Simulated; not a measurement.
Density of states of Zr2SN2 (P-3m1, a = 3.627 Å, b = 3.627 Å, c = 6.451 Å, α = 90.00°, β = 90.00°, γ = 120.00°), in states per eV and primitive cell, averaged over bins of 0.4 eV. Method: DFT PBE, scalar-relativistic, plane waves, PAW.

Settings: cutoff 420 eV, Γ-centred mesh 12×12×6 on the computed 5-atom cell, Gaussian smearing of 0.02 eV; no spin polarisation.

The cell is relaxed at this level. The states (both spins) are summed by tetrahedra on a 18×18×9 mesh at the self-consistent density. Energies are bin centres; the table starts no lower than −8 eV and ends at 6 eV, or lower where the solved bands end.

The gap is 0.60 eV at this level, with the zero inside it.

```tsv
E − E_F (eV)	total	N 2p	Zr 4d	S 3p	Zr 5s
-6.05	0.35	0.12	0.10	0.09	0.03
-5.65	2.35	0.91	0.66	0.52	0.18
-5.25	2.19	0.83	0.61	0.54	0.13
-4.85	5.46	2.27	1.64	1.27	0.11
-4.45	5.53	2.41	1.71	1.14	0.09
-4.05	4.91	2.32	1.64	0.77	0.04
-3.65	3.66	1.82	0.92	0.67	0.10
-3.25	2.50	1.19	0.51	0.63	0.08
-2.85	3.48	1.50	0.70	1.12	0.06
-2.45	4.33	1.67	0.79	1.69	0.05
-2.05	4.21	1.88	0.67	1.51	0.03
-1.65	3.69	2.03	0.48	1.03	0.04
-1.25	1.69	0.81	0.19	0.63	0.01
-0.85	0.56	0.30	0.05	0.20	0.00
-0.45	0.08	0.05	0.00	0.02	0.00
-0.05	0.00	0.00	0.00	0.00	0.00
0.35	0.06	0.00	0.05	0.00	0.00
0.75	0.29	0.03	0.25	0.00	0.00
1.15	0.55	0.07	0.46	0.01	0.00
1.55	1.35	0.12	1.16	0.01	0.01
```

The columns after the total are the main Löwdin projections on the occupied valence shells of the potentials; 4 others are left out. The rest of the total lies in those, in shells that are empty in the free atom, which aren't projected, and between the atoms.

Run times: 4 timed runs behind this (inputs of 2 to 32 atoms) took 4 to 70 s of wall time each, on 1 to 10 threads of Intel Xeon Platinum 8259CL (Skylake/Cascade Lake), where recorded. Among them: PBE single point, 70 s on one thread. Some hosts were shared with other jobs. The program was a development build.
